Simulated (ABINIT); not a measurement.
SiO2: relaxation of cell and atoms with LDA

The system is SiO2.

```
CELL_PARAMETERS angstrom
4.91497 0.00000 0.00000
-2.45748 4.25649 0.00000
0.00000 0.00000 5.43130
ATOMIC_POSITIONS crystal
Si 0.46891 0.00000 0.33333
Si 0.00000 0.46891 0.66667
Si 0.53109 0.53109 0.00000
O 0.85583 0.58661 0.88178
O 0.73078 0.14417 0.54844
O 0.41339 0.26922 0.21511
O 0.14417 0.73078 0.45156
O 0.58661 0.85583 0.11822
O 0.26922 0.41339 0.78489
```

The cell comes from a database or a generator and needn't be the stable form of this composition.

```
Program                     : ABINIT 10.8.3 (patched build)
Task                        : relaxation of cell and atoms
Functional                  : LDA
Potentials or basis         : JTH PAW LDA v2.0
Cutoff                      : 626 eV
k mesh                      : 4 × 4 × 4
Occupations                 : fermi-dirac, width 0.05 eV
Spin                        : no spin polarisation
Cell freedom (optcell)      : 2
Cutoff smearing ecutsm (Ha) : 0.5
Optimiser (ionmov)          : 2
Force stop (Ha/bohr)        : 5e-05
Fine-grid cutoff            : 1224.51 eV
```

The relaxed volume is 12.28 Å³/atom, the relaxed cell is a = 4.875 Å, b = 4.875 Å, c = 5.371 Å, α = 90.00°, β = 90.00°, γ = 120.00° and the space group after relaxing (to 0.05 Å) is P3_121 (No. 152). The energy gained by relaxing is 2.2 meV/atom, the ionic steps are 16 and the pressure after relaxing is 0.0 GPa. The band gap on the k mesh is 5.85 eV, indirect (least direct gap 6.13 eV).

Forces on the atoms (eV/Å):
```
Si   0.001  0.000  0.000
Si  -0.001  0.001  0.000
Si  -0.001 -0.001  0.000
O    0.001  0.000 -0.002
O   -0.001 -0.001 -0.002
O   -0.001  0.001 -0.002
O   -0.001 -0.001  0.002
O   -0.001  0.001  0.002
O    0.001  0.000  0.002
```

Step by step:
```tsv
step	energy change (eV)	largest force (eV/Å)	pressure (GPa)	volume (Å³)
1	0.0000	0.1526	-3.10	113.63
2	-0.0152	0.0336	-1.14	112.55
3	-0.0175	0.0347	-0.02	111.94
4	-0.0176	0.0329	-0.01	111.92
5	-0.0183	0.0195	-0.01	111.67
6	-0.0183	0.0195	-0.01	111.66
7	-0.0197	0.0289	-0.11	110.82
8	-0.0197	0.0155	-0.05	110.77
9	-0.0198	0.0122	0.01	110.70
10	-0.0198	0.0144	0.04	110.64
11	-0.0199	0.0194	0.06	110.54
12	-0.0199	0.0136	0.04	110.53
13	-0.0199	0.0056	0.01	110.54
14	-0.0199	0.0027	0.00	110.55
15	-0.0199	0.0031	-0.01	110.56
16	-0.0199	0.0024	-0.01	110.56
```

Final structure:
```cif
data_structure
_symmetry_space_group_name_H-M 'P 1'
_symmetry_Int_Tables_number 1
_cell_length_a 4.8752
_cell_length_b 4.8752
_cell_length_c 5.3711
_cell_angle_alpha 90.000
_cell_angle_beta 90.000
_cell_angle_gamma 120.000
_cell_volume 110.56
loop_
_atom_site_label
_atom_site_type_symbol
_atom_site_fract_x
_atom_site_fract_y
_atom_site_fract_z
_atom_site_occupancy
Si1 Si 0.46642 0.00000 0.33333 1
Si2 Si 0.00000 0.46642 0.66667 1
Si3 Si 0.53358 0.53358 0.00000 1
O1 O 0.86067 0.58762 0.88511 1
O2 O 0.72695 0.13933 0.55177 1
O3 O 0.41238 0.27305 0.21844 1
O4 O 0.13933 0.72695 0.44823 1
O5 O 0.58762 0.86067 0.11489 1
O6 O 0.27305 0.41238 0.78156 1
```

Levels at points of the mesh, in eV from the valence-band top:
```tsv
k point	band 20	band 21	band 22	band 23	band 24	band 25	band 26	band 27	band 28	band 29
(0.00, 0.00, 0.00)	-1.01	-1.01	-0.76	-0.28	-0.28	5.85	9.10	9.10	9.69	9.69
(0.50, 0.00, 0.00)	-1.09	-1.01	-0.73	-0.25	-0.02	8.16	8.88	9.49	9.53	10.42
(0.00, 0.00, 0.50)	-1.49	-1.23	-0.23	-0.23	-0.05	7.82	7.82	8.80	9.55	9.55
(0.50, 0.00, 0.50)	-1.12	-0.88	-0.85	-0.58	-0.15	8.86	9.31	9.46	9.60	10.01
```

It took 17 min on 1 thread of Arm Neoverse V1, on a shared host, peak memory 0.17 GiB.

Caveat: the atomic spheres overlap. A hybrid or GW would open this gap; LDA tends to underestimate it.
